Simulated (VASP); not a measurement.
Wanted: the native input for a VASP 6.6.1 run.

```yaml
Task: single point
Functional: LDA
Potentials_or_basis: VASP PAW LDA potentials, release 64 (Sr_sv, Te)
Cutoff: 520 eV
k_mesh: 10 × 10 × 10
Occupations: gaussian, width 0.05 eV
Spin: no spin polarisation
Dipole_correction: no
Further_INCAR_settings: ALGO = Fast; EDIFF = 1e-06; NBANDS = 15
```

The structure of SrTe lies in POSCAR:

```
SrTe
1.0
    4.1272417519      0.0000000000      0.0000000000
    0.0000000000      4.1272417519      0.0000000000
    0.0000000000      0.0000000000      4.1272417519
Sr Te
1 1
Direct
    0.0000000000      0.0000000000      0.0000000000
    0.5000000000      0.5000000000      0.5000000000
```

The cell comes from a database or a generator and needn't be the stable form of this composition.

The cell isn't the ideal one: functional LDA, strained and moved within the space group.

The input as run:

INCAR

```
SYSTEM = SrTe
PREC     = Accurate       ! precision mode
ENCUT    = 520            ! plane-wave cutoff, eV
EDIFF    = 1E-6           ! SCF threshold, eV
ISMEAR   = 0              ! smearing method
SIGMA    = 0.05           ! smearing width, eV
LREAL    = .FALSE.        ! projectors in reciprocal space
LASPH    = .TRUE.         ! aspherical terms in the spheres
NELM     = 100            ! most SCF steps
ALGO     = Fast           ! electronic algorithm
ISIF     = 2              ! what is computed and relaxed
LWAVE    = .FALSE.        ! write WAVECAR
LCHARG   = .FALSE.        ! write CHGCAR
GGA      = CA             ! functional
NBANDS   = 15             ! bands
```

KPOINTS

```
Automatic mesh
0
G
  10 10 10
  0 0 0
```

Potentials or basis: VASP PAW LDA potentials, release 64 (Sr_sv, Te).

Run with:

```bash
$ cat potpaw_LDA.64/Sr_sv/POTCAR potpaw_LDA.64/Te/POTCAR > POTCAR
$ mpirun -np 1 vasp_std > vasp.out
```

It gave:

| Quantity | Value |
| --- | --- |
| Pressure | -3.9 GPa |
| Band gap on the k mesh | 0.38 eV, direct |

Caveat: spin-orbit coupling is left out, which moves the levels of the heavy elements.

Wall time 39 s on 1 thread of Intel(R) Xeon(R) Platinum 8488C (Sapphire Rapids), with other jobs on the host, peak memory 0.19 GiB.
